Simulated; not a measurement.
A run of the program is set up as follows.

Contents of input:

```
crystal:
  lattice:
    - [4.9165578074, 0.0, 0.0]
    - [-2.4582789037, 4.2578639604, 0.0]
    - [0.0, 0.0, 5.4316252501]
  atoms:
    - { symbol: Si, position: [0.46879823, 0.0, 0.6666666667] }
    - { symbol: Si, position: [0.53120177, 0.53120177, 0.0] }
    - { symbol: Si, position: [0.0, 0.46879823, 0.3333333333] }
    - { symbol: O, position: [0.73143979, 0.14453836, 0.4521804] }
    - { symbol: O, position: [0.85546164, 0.58690143, 0.1188470667] }
    - { symbol: O, position: [0.41309857, 0.26856021, 0.7855137333] }
    - { symbol: O, position: [0.26856021, 0.41309857, 0.2144862667] }
    - { symbol: O, position: [0.58690143, 0.85546164, 0.8811529333] }
    - { symbol: O, position: [0.14453836, 0.73143979, 0.5478196] }
hamiltonian:
  xc: hse06
  pseudopotentials: { kind: paw }
kpoints:
  mp_grid: { grid: [4, 4, 4] }
scf:
  occupations: { method: fermi_dirac, width: 0.05 }
output:
  forces: true
  stress: true
  eigenvalues: true
```

Estimate the band gap on the k mesh.

7.81 eV, indirect (least direct gap 8.10 eV).

Estimate the largest force.

0.061 eV/Å.

Predict the pressure.

0.2 GPa.

Stress tensor (GPa, compression positive):
```
 0.30  0.00  0.00
 0.00  0.30  0.00
 0.00  0.00 -0.03
```

Caveat: the pressure holds a Pulay correction of +0.4 GPa for the finite cutoff; the PAW data sets come from PBE, with cores solved anew for the run's functional, which leaves a small shift of forces and pressure; the thresholds are loose for stress. A k mesh can miss the band edges.

Run time: a run of the HSE06 single point behind this (9 atoms in its input) took 13 s (wall time) on one NVIDIA H100 GPU, with 2 threads of AMD EPYC 7R13 (Zen 3). The host was shared, and the program was a development build.
